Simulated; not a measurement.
MgTl: from pressures at one cell to lattice constants

```
Mg Tl
1.0
     3.63500    0.00000    0.00000
     0.00000    3.63500    0.00000
     0.00000    0.00000    3.63500
Mg Tl
1 1
Direct
  0.00000 0.00000 0.00000
  0.50000 0.50000 0.50000
```

The cell is COD entry 1523145, as deposited and not checked against the literature; nothing was relaxed. It is an old determination, and later ones may differ.

No spin–orbit coupling, which matters for the heavy atoms here.

All-electron LAPW, scalar-relativistic.

Settings: a Γ-centred 9×9×9 k mesh, Fermi–Dirac smearing of 0.05 eV, basis error target 0.5 meV/atom, no spin polarisation.

With PBE, a Birch–Murnaghan fit over five volumes gives V0 = 24.98 Å³/atom, B0 = 35.0 GPa and B0′ = 4.71. At the listed cell (24.02 Å³/atom) the functionals give these pressures:

```tsv
functional	P (GPa)
PBE	1.51
LDA	-2.41
PBEsol	-0.68
r²SCAN	-0.18
```

Problem. Taking the stiffness at this cell, B = B0 + B0′P = 42.1 GPa, to hold for all functionals, estimate each one's zero-pressure volume for this shape.

Solution. Murnaghan's form from the cell, V0 = V (1 − B0′P/B)^(−1/B0′), gives LDA 22.83, PBEsol 23.64, r²SCAN 23.91 Å³/atom, against 24.98 for PBE; in length, LDA -3.0 %, PBEsol -1.8 %, r²SCAN -1.4 % from PBE. Each functional's own stiffness differs, by 20 to 30 % at times, and the shifts of volume are uncertain by as much.

Timing: 8 timed runs behind this (inputs of 2 atoms) took 8.3 to 13 s of wall time each (median 9.3 s), on one thread of Arm Neoverse V1 (where recorded). Some hosts were shared, so the times are rough. The program was a development build.
